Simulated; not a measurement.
SiO2 with phosphorus replacing O — gradients around a point defect

Defect: phosphorus replacing O, cell charge -1, 54 atoms; a supercell of SiO2 (quartz type, P3_121) built from a structure deposited in the COD, with the ions relaxed around the defect (PBE).

```
Si P O
1.0
     7.37370    4.25721    0.00000
    -7.37370    4.25721    0.00000
     0.00000    0.00000   10.81820
Si P O
18 1 35
Direct
  0.17499 0.82373 0.16695
  0.18951 0.80689 0.67331
  0.51670 0.49214 0.17275
  0.50549 0.48111 0.66180
  0.85662 0.17272 0.15789
  0.83360 0.14894 0.66114
  0.17667 0.37009 0.33012
  0.16908 0.34995 0.83234
  0.51772 0.02680 0.32782
  0.51131 0.01848 0.84262
  0.84373 0.68412 0.33808
  0.84697 0.69894 0.82587
  0.30801 0.15779 0.00233
  0.32407 0.14743 0.50106
  0.66533 0.83538 0.00538
  0.63148 0.81195 0.49660
  0.97515 0.49331 0.99521
  0.97980 0.48876 0.50187
  0.08950 0.15888 0.46046
  0.18024 0.22949 0.94472
  0.51196 0.89014 0.43467
  0.53798 0.91589 0.96086
  0.85541 0.57443 0.45703
  0.85366 0.57180 0.93552
  0.43700 0.29301 0.11041
  0.46073 0.28565 0.60970
  0.80656 0.97217 0.10820
  0.74605 0.94062 0.61246
  0.10298 0.62610 0.10480
  0.10439 0.60156 0.62044
  0.38746 0.49753 0.28075
  0.36726 0.46874 0.77036
  0.72005 0.14825 0.27047
  0.69645 0.14746 0.76883
  0.04166 0.81228 0.27749
  0.04493 0.82395 0.76398
  0.17590 0.95817 0.05958
  0.24514 0.94234 0.55846
  0.54011 0.63513 0.06369
  0.50091 0.61090 0.55288
  0.83384 0.29092 0.04665
  0.83778 0.28704 0.55473
  0.46075 0.16552 0.38634
  0.43245 0.14574 0.89273
  0.75465 0.80191 0.38594
  0.77909 0.82889 0.88679
  0.10406 0.50756 0.38189
  0.10786 0.48766 0.88947
  0.37934 0.90145 0.21867
  0.36816 0.85548 0.75423
  0.71405 0.54584 0.23015
  0.70768 0.57121 0.72057
  0.06625 0.28589 0.19796
  0.02151 0.21188 0.73498
```

Atoms are numbered from 1 in the order listed; like atoms form one site, named after its first atom.

The defect sits at fractional position (0.0895, 0.1589, 0.4605).

Method: Kohn–Sham DFT, PBE, plane waves and PAW, scalar-relativistic, 420 eV cutoff, Γ-centred 3×3×2 k-points, Fermi–Dirac smearing 0.01 eV, cell charge -1.

V_zz is the principal component of the electric field gradient with the largest magnitude, η = (V_xx − V_yy)/V_zz and C_Q = eQV_zz/h.

Moments used: Q(17O) = -25.58 mb. A dash for C_Q marks nuclei without such a moment.

The last gradient column comes from a run on the pure host: its own cell of 9 atoms at the same lattice, PBE, 6×6×5 k-points, ions relaxed with PBE. Small differences can come from the two k-meshes.

Task: What gradients do the nuclei at and around the defect feel?

Result: The run is not spin-polarised.

| site | atoms alike | distance (Å) | to the next image (Å) | V_zz (10²¹ V/m²) | η | C_Q (MHz) | V_zz (η) in the pure host |
| --- | --- | --- | --- | --- | --- | --- | --- |
| P | 1 | 0.00 | 8.51 | -7.65 | 0.43 | – | O 9.34 (0.25) |
| Si14 | 1 | 2.09 | 6.48 | -4.22 | 0.37 | – | 0.63 (0.56) |
| Si7 | 1 | 2.11 | 7.25 | -4.19 | 0.24 | – | 0.63 (0.56) |
| O38 | 1 | 2.95 | 6.21 | 9.35 | 0.21 | -5.78 | 9.34 (0.25) |
| O42 | 1 | 3.03 | 5.99 | 9.73 | 0.35 | -6.02 | 9.34 (0.25) |
| O47 | 1 | 3.03 | 5.67 | 8.58 | 0.34 | -5.31 | 9.34 (0.25) |
| O28 | 1 | 3.05 | 6.41 | 9.62 | 0.32 | -5.95 | 9.34 (0.25) |
| Si6 | 1 | 3.05 | 6.74 | 1.60 | 0.25 | – | 0.63 (0.56) |
| O45 | 1 | 3.06 | 5.63 | 9.55 | 0.23 | -5.90 | 9.34 (0.25) |
| Si17 | 1 | 6.10 | 6.73 | -0.61 | 0.52 | – | 0.63 (0.56) |
| O22 | 1 | 6.77 | 6.78 | 9.17 | 0.32 | -5.67 | 9.34 (0.25) |

The nearest sites are listed, then the nearest (where missing) and the farthest of each element: 11 of 54 sites, with |V_zz| up to 10.06 on the others.

Against the pure host, among the host's own atoms, the gradient tensor moves most on Si14 at 2.09 Å, by 4.49 along its most changed direction (V_zz from 0.63 to -4.22); on O22, the farthest listed (6.77 Å), it moves by 1.02. On Si7 and Si17 the largest value lies along another axis than in the host, so the two V_zz can't be compared directly.

The impurity has 2 Si at 2.09–2.11 Å, angle 104°. It stands 0.8 Å off the host's site.

The defect repeats with the cell of 54 atoms, so it feels its images. Si17 and O22 lie about as near to a second image as to the first, so V_zz and η there (zeros too) aren't those beside a lone defect. A uniform background compensates the cell's charge.

Of two timed runs behind this (inputs of 9 to 54 atoms), the shorter took 70 s of wall time and the longer 18 min, on one thread of Arm Neoverse N1 or Arm Neoverse V2. Launch command: `dft run input.yaml --threads 1 --pin off --max-ram 3072MiB --backend cpu --events-out ev --progress --plain --runs-dir out`. The machines were shared, and the program was a development build.
